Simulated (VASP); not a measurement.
# BP (P6_3mc) in VASP: further runs

Runs on BP. Level: PBE. Tasks: single point.

All numbers are computed with VASP 6.6.1; they aren't measurements. Logs are shortened: lines on timing, memory, paths and dates and some standing lists are left out, and cuts for length are marked.

### 1 Starting point

The structure is hexagonal, space group P6_3mc (No. 186). The conventional cell has a = 3.188 Å, b = 3.188 Å, c = 5.290 Å, α = 90.00°, β = 90.00°, γ = 120.00°. Around P (site symmetry 3m) lie 4 B at 1.96 to 1.98 Å. B (site symmetry 3m) has 4 P at 1.96 to 1.98 Å as nearest neighbours.

Measurements of this composition are mostly on another form, of space group No. 216.

### 2 Single point, PBE

Contents of INCAR:

```
SYSTEM = BP
PREC     = Low            ! precision mode
ENCUT    = 800            ! plane-wave cutoff, eV
EDIFF    = 1E-6           ! SCF threshold, eV
ISMEAR   = 0              ! smearing method
SIGMA    = 0.05           ! smearing width, eV
LREAL    = .FALSE.        ! projectors in reciprocal space
LASPH    = .TRUE.         ! aspherical terms in the spheres
NELM     = 100            ! most SCF steps
ALGO     = Normal         ! electronic algorithm
ISIF     = 2              ! what is computed and relaxed
LWAVE    = .FALSE.        ! write WAVECAR
LCHARG   = .FALSE.        ! write CHGCAR
GGA      = PE             ! functional
ADDGRID  = .FALSE.
```

Contents of KPOINTS:

```
Automatic mesh
0
G
  5 5 3
  0 0 0
```

Contents of POSCAR:

```
BP
1.0
    3.1883156361      0.0000000000      0.0000000000
   -1.5941578181      2.7611623362      0.0000000000
    0.0000000000      0.0000000000      5.2900735300
P B
2 2
Direct
    0.3333333333      0.6666666667      0.3745926600
    0.6666666667      0.3333333333      0.8745926600
    0.3333333333      0.6666666667      0.0004073400
    0.6666666667      0.3333333333      0.5004073400
```

Potentials or basis: VASP PAW PBE potentials, release 64 (P_h, B_h).

Command:

```
cat potpaw_PBE.64/P_h/POTCAR potpaw_PBE.64/B_h/POTCAR > POTCAR
mpirun -np 1 vasp_std > vasp.out
```

OUTCAR:

```text
SYSTEM = BP
   PREC = Low
   ENCUT = 800
   EDIFF = 1E-6
   ISMEAR = 0
   LREAL = .FALSE.
   LASPH = .TRUE.
   NELM = 100
   ISIF = 2
   GGA = PE

 Found     10 irreducible k-points:

 Following reciprocal coordinates:
            Coordinates               Weight
  0.000000  0.000000  0.000000      1.000000
  0.200000  0.000000  0.000000      6.000000
  0.400000  0.000000  0.000000      6.000000
  0.200000  0.200000  0.000000      6.000000
  0.400000  0.200000  0.000000      6.000000
  0.000000  0.000000  0.333333      2.000000
   k-points           NKPTS =     10   k-points in BZ     NKDIM =     10   number of bands    NBANDS=     12
   number of dos      NEDOS =    301   number of ions     NIONS =      4
   total plane-waves  NPLWV =  23040
   dimension x,y,z NGX =    24 NGY =   24 NGZ =   40
   dimension x,y,z NGXF=    24 NGYF=   24 NGZF=   42
   ions per type =               2   2
   NGX,Y,Z   is equivalent  to a cutoff of  12.51, 12.51, 12.57 a.u.
   NGXF,Y,Z  is equivalent  to a cutoff of  12.51, 12.51, 13.20 a.u.
 SYSTEM =  BP
   PREC   = low       normal or accurate (medium, high low for compatibility)
   ISTART =      0    job   : 0-new  1-cont  2-samecut
   ICHARG =      2    charge: 1-file 2-atom 10-const
   ISPIN  =      1    spin polarized calculation?
   LNONCOLLINEAR =      F non collinear calculations
   LSORBIT =      F    spin-orbit coupling
   LASPH  =      T    aspherical Exc in radial PAW
   ENCUT  =  800.0 eV  58.80 Ry    7.67 a.u.   7.35  7.35 12.20*2*pi/ulx,y,z
   NELM   =    100;   NELMIN=  2; NELMDL= -5     # of ELM steps
   EDIFF  = 0.1E-05   stopping-criterion for ELM
   LREAL  =      F    real-space projection
   EDIFFG = 0.1E-04   stopping-criterion for IOM
   NSW    =      0    number of steps for IOM
   IBRION =     -1    ionic relax: 0-MD 1-quasi-New 2-CG
   NFREE  =      0    steps in history (QN), initial steepest desc. (CG)
   ISIF   =      2    stress and relaxation
   ISYM   =      2    0-nonsym 1-usesym 2-fastsym
   POTIM  = 0.5000    time-step for ionic-motion
   TEBEG  =    0.0;   TEEND  =   0.0 temperature during run
   PSTRESS=    0.0 pullay stress
   NELECT =      16.0000    total number of electrons
   NUPDOWN=      -1.0000    fix difference up-down
   EMIN   =  10.00;   EMAX   =-10.00  energy-range for DOS
   EFERMI =   0.00;   METHOD = LEGACY
   ISMEAR =     0;   SIGMA  =   0.05  broadening in eV -4-tet -1-fermi 0-gaus
   EFERMI_NEDOS =   21; number of points for ismear=-14 and -15
   IALGO  =     38    algorithm
   IMIX   =      4    mixing-type and parameters
     AMIX     =   0.40;   BMIX     =  1.00
     AMIX_MAG =   1.60;   BMIX_MAG =  1.00
  volume/ion in A,a.u.               =      11.64        78.57
  Fermi-wavevector in a.u.,A,eV,Ry     =   1.146594  2.166749 17.887292  1.314679
  Thomas-Fermi vector in A             =   2.283278
   LORBIT       =      0    0 simple, 1 ext, 2 COOP (PROOUT), +10 PAW based schemes
   GGA     = PE    functional components
   LHFCALC =     F    Hartree Fock is set to
   AEXX    =    0.0000 exact exchange contribution
   IVDW    =     0    specifies the selected vdW correction
   LEPSILON=     F    determine dielectric tensor
   LRPA    =     F    only Hartree local field effects (RPA)
 non-spin polarized calculation
 Gauss-broadening in eV      SIGMA  =   0.05
  energy-cutoff  :      800.00
  volume of cell :       46.57
 maximum number of plane-waves:      2419
   NGX = 15   NGY = 15   NGZ = 25

 number of electron      16.0000001 magnetization

 Free energy of the ion-electron system (eV)
  ---------------------------------------------------
  ext. energy  EPLUGINS =         0.00000000
  ---------------------------------------------------
  free energy    TOTEN  =       -25.75126913 eV

  energy without entropy =      -25.75126913  energy(sigma->0) =      -25.75126913

 E-fermi :   9.0941     XC(G=0): -11.0389

 val. band max:        8.8047227826   @ k =   0.0000   0.0000   0.0000
 cond. band min:      10.1331909558   @ k =   0.4000   0.0000   0.0000
 fundamental gap:      1.3284681732
 Fermi energy:         9.0941399955

 k-point     1 :       0.0000    0.0000    0.0000
  band No.  band energies     occupation
      1      -7.0081      2.00000
      2      -3.7693      2.00000
      3      -0.5742      2.00000
      4       6.6840      2.00000
      5       6.6842      2.00000
      6       8.3645      2.00000
      7       8.8046      2.00000
      8       8.8047      2.00000
      9      11.5500      0.00000
     10      11.5500      0.00000
     11      12.0043      0.00000
     12      12.0195      0.00000

 k-point     2 :       0.2000    0.0000    0.0000
  band No.  band energies     occupation
      1      -6.3648      2.00000
      2      -3.1804      2.00000
      3      -0.0456      2.00000
      4       3.7472      2.00000
      5       5.6476      2.00000
      6       6.2093      2.00000
      7       7.4170      2.00000
      8       7.8692      2.00000
      9      10.9609      0.00000
     10      12.6439      0.00000
     11      12.8952      0.00000
     12      14.1192      0.00000

 k-point     3 :       0.4000    0.0000    0.0000
  band No.  band energies     occupation
      1      -4.5824      2.00000
      2      -2.0576      2.00000
      3       0.0311      2.00000
      4       1.9149      2.00000
      5       2.5537      2.00000
      6       4.5913      2.00000
      7       5.2142      2.00000
      8       6.8687      2.00000
      9      10.1332      0.00000
     10      12.6696      0.00000
     11      13.3213      0.00000
     12      13.6306      0.00000

 k-point     4 :       0.2000    0.2000    0.0000
  band No.  band energies     occupation
      1      -5.1291      2.00000
      2      -2.1850      2.00000
      3       0.5214      2.00000
      4       2.1610      2.00000
      5       3.2061      2.00000
      6       4.0586      2.00000
      7       5.8497      2.00000
      8       6.0853      2.00000
      9      11.4731      0.00000
     10      13.1924      0.00000
     11      13.8627      0.00000
     12      14.2760      0.00000

 k-point     5 :       0.4000    0.2000    0.0000
  band No.  band energies     occupation
      1      -3.3969      2.00000
      2      -2.2766      2.00000
      3       0.6150      2.00000
      4       1.7169      2.00000
      5       2.1079      2.00000
      6       3.1538      2.00000
      7       4.3934      2.00000
      8       4.8785      2.00000
      9      10.4574      0.00000
     10      13.2299      0.00000
     11      15.1846      0.00000
     12      16.1790      0.00000

 k-point     6 :       0.0000    0.0000    0.3333
  band No.  band energies     occupation
      1      -6.5193      2.00000
      2      -5.1309      2.00000
      3       1.6809      2.00000
      4       5.5462      2.00000
      5       7.0675      2.00000
      6       7.0677      2.00000
      7       8.0583      2.00000
      8       8.0584      2.00000
      9      12.2649      0.00000
     10      12.2924      0.00000
     11      12.2925      0.00000
     12      12.6391      0.00000

 [... further k-points ...]

------------------------ aborting loop because EDIFF is reached ----------------------------------------

  FORCE on cell =-STRESS in cart. coord.  units (eV):
  Direction    XX          YY          ZZ          XY          YZ          ZX
  --------------------------------------------------------------------------------------
  -------------------------------------------------------------------------------------
  Total        0.5796942      0.5796942      0.2845336     -0.0000000      0.0000000      0.0000000
  in kB       19.9431873     19.9431873      9.7887929     -0.0000000      0.0000000      0.0000000
  external PRESSURE =      16.5583892 kB  Pullay stress =       0.0000000 kB

 VOLUME and BASIS-vectors are now :
 -----------------------------------------------------------------------------
  energy-cutoff  :      800.00
  volume of cell :       46.57
      direct lattice vectors                 reciprocal lattice vectors
     3.188315636  0.000000000  0.000000000     0.313645233  0.181083160  0.000000000
    -1.594157818  2.761162336  0.000000000     0.000000000  0.362166319  0.000000000
     0.000000000  0.000000000  5.290073530     0.000000000  0.000000000  0.189033289

 POSITION                                       TOTAL-FORCE (eV/Angst)
 -----------------------------------------------------------------------------------
     -0.00000      1.84077      1.98162         0.000000      0.000000      0.022230
      1.59416      0.92039      4.62666         0.000000     -0.000000      0.022230
     -0.00000      1.84077      0.00215         0.000000     -0.000000     -0.022230
      1.59416      0.92039      2.64719        -0.000000      0.000000     -0.022230
 -----------------------------------------------------------------------------------
    total drift:                               -0.000025     -0.000042      0.007678

  FREE ENERGIE OF THE ION-ELECTRON SYSTEM (eV)
  ---------------------------------------------------
  free  energy   TOTEN  =       -25.7512691343 eV

  energy  without entropy=      -25.7512691343  energy(sigma->0) =      -25.75126913
```

Wall time 12 s (1 thread of Intel Xeon Platinum 8375C at 2.90GHz (Ice Lake), shared host); peak memory 0.12 GiB.

These settings aren't checked as converged: the numbers below hold their error.

Results:

| Item | Value |
| --- | --- |
| Free energy | -25.7513 eV |
| Largest force | 0.022 eV/Å |
| Band gap on the k mesh | 1.33 eV, indirect (least direct gap 2.75 eV) |

Caveat: the k mesh is coarse (spacing up to 0.46 Å⁻¹), so the values aren't converged; the cutoff is under 1.25 times the usual one of these potentials, so pressure, stress and relaxed cells hold a basis-set (Pulay) error; an odd mesh through Γ misses points on the zone boundary, where band edges often lie.

### 3 Single point, PBE

Edit INCAR of step 2 so:

```diff
@@ -1,3 +1,3 @@
 SYSTEM = BP
-PREC     = Low            ! precision mode
+PREC     = Normal         ! precision mode
 ENCUT    = 800            ! plane-wave cutoff, eV
```

KPOINTS is that of step 2.

POSCAR is that of step 2.

Potentials or basis: VASP PAW PBE potentials, release 64 (P_h, B_h).

Command:

```
cat potpaw_PBE.64/P_h/POTCAR potpaw_PBE.64/B_h/POTCAR > POTCAR
mpirun -np 1 vasp_std > vasp.out
```

OUTCAR:

```text
SYSTEM = BP
   PREC = Normal
   ENCUT = 800
   EDIFF = 1E-6
   ISMEAR = 0
   LREAL = .FALSE.
   LASPH = .TRUE.
   NELM = 100
   ISIF = 2
   GGA = PE

 Found     10 irreducible k-points:

 Following reciprocal coordinates:
            Coordinates               Weight
  0.000000  0.000000  0.000000      1.000000
  0.200000  0.000000  0.000000      6.000000
  0.400000  0.000000  0.000000      6.000000
[... 170 lines left out ...]

  FORCE on cell =-STRESS in cart. coord.  units (eV):
  Direction    XX          YY          ZZ          XY          YZ          ZX
  --------------------------------------------------------------------------------------
  -------------------------------------------------------------------------------------
  Total        0.5656761      0.5656761      0.2865143     -0.0000000      0.0000000      0.0000000
  in kB       19.4609231     19.4609231      9.8569372     -0.0000000      0.0000000      0.0000000
  external PRESSURE =      16.2595945 kB  Pullay stress =       0.0000000 kB

 VOLUME and BASIS-vectors are now :
 -----------------------------------------------------------------------------
  energy-cutoff  :      800.00
  volume of cell :       46.57
      direct lattice vectors                 reciprocal lattice vectors
     3.188315636  0.000000000  0.000000000     0.313645233  0.181083160  0.000000000
    -1.594157818  2.761162336  0.000000000     0.000000000  0.362166319  0.000000000
     0.000000000  0.000000000  5.290073530     0.000000000  0.000000000  0.189033289

 POSITION                                       TOTAL-FORCE (eV/Angst)
 -----------------------------------------------------------------------------------
     -0.00000      1.84077      1.98162        -0.000000     -0.000000      0.024478
      1.59416      0.92039      4.62666         0.000000     -0.000000      0.024478
     -0.00000      1.84077      0.00215         0.000000     -0.000000     -0.024478
      1.59416      0.92039      2.64719         0.000000      0.000000     -0.024478
 -----------------------------------------------------------------------------------
    total drift:                                0.000001      0.000001     -0.000224

  FREE ENERGIE OF THE ION-ELECTRON SYSTEM (eV)
  ---------------------------------------------------
  free  energy   TOTEN  =       -25.7485816457 eV

  energy  without entropy=      -25.7485816457  energy(sigma->0) =      -25.74858165
```

Wall time 14 s (1 thread of Intel Xeon Platinum 8375C at 2.90GHz (Ice Lake), shared host); peak memory 0.15 GiB.

These settings aren't checked as converged: the numbers below hold their error.

Results:

| Property | Result |
| --- | --- |
| Free energy | -25.7486 eV |
| Largest force | 0.024 eV/Å |
| Band gap on the k mesh | 1.33 eV, indirect (least direct gap 2.75 eV) |

Caveat: the k mesh is coarse (spacing up to 0.46 Å⁻¹), so the values aren't converged; the cutoff is under 1.25 times the usual one of these potentials, so pressure, stress and relaxed cells hold a basis-set (Pulay) error; an odd mesh through Γ misses points on the zone boundary, where band edges often lie.

### 4 For comparison

An earlier run on the cell as given: functional PBE; potentials or basis VASP PAW PBE potentials, release 64 (P, B); cutoff 520 eV; k mesh 10 × 10 × 5; occupations fermi-dirac, width 0.05 eV; no spin polarisation.

* Pressure: 1.4 GPa
* Largest force: 0.004 eV/Å
* Band gap on the k mesh: 1.16 eV, indirect (least direct gap 2.74 eV)
